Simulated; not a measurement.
MnGe:

```xyz
8
Lattice="4.7250 0.0000 0.0000 0.0000 4.7250 0.0000 0.0000 0.0000 4.7250" Properties=species:S:1:pos:R:3 pbc="T T T"
Ge    0.7448    0.7448    0.7448
Ge    3.1073    1.6177    3.9802
Ge    3.9802    3.1073    1.6177
Ge    1.6177    3.9802    3.1073
Mn    4.0771    4.0771    4.0771
Mn    1.7146    3.0104    0.6479
Mn    0.6479    1.7146    3.0104
Mn    3.0104    0.6479    1.7146
```

The cell is a database's computed one.

Alike in all runs: program unnamed; functional PBE; potentials or basis built-in PAW; cutoff 420 eV (not typed: the program's choice for these potentials); k mesh 6 × 6 × 6; occupations fermi-dirac, width 0.05 eV.

Starts and where they ended:

| start | free energy over the lowest (meV/atom) | net moment (μB) | site or absolute moments (μB) | gap |
| --- | --- | --- | --- | --- |
| no spin polarisation | 84.5 | - | - | none (metal or under the smearing width) |
| collinear spin, ferromagnetic start of up to 4 μB | 0.0 | 7.77 | Ge -0.09; Mn +2.04 | none (metal or under the smearing width) |
| collinear spin, random start of up to 1.19 μB | 0.0 | -7.77 | Ge +0.09; Mn -2.04 | none (metal or under the smearing width) |
| collinear spin, ferrimagnetic start of up to 4 μB | 0.0 | 7.77 | Ge -0.09; Mn +2.04 | none (metal or under the smearing width) |

Allowing spin polarisation gains 85 meV/atom. A still lower state may exist.

Caveats: the starting moments weren't kept (some runs).

Run times: 4 timed runs behind this (PBE single point; inputs of 8 atoms) needed 6 s to 3.2 min of wall time each, on 4 threads of Arm Neoverse V2. Launch command: `dft run input.yaml --threads 4 --pin off --max-ram 11264MiB --backend cpu --events-out ev --progress --plain --runs-dir out`. The hosts were shared with other jobs. The program was a development build.
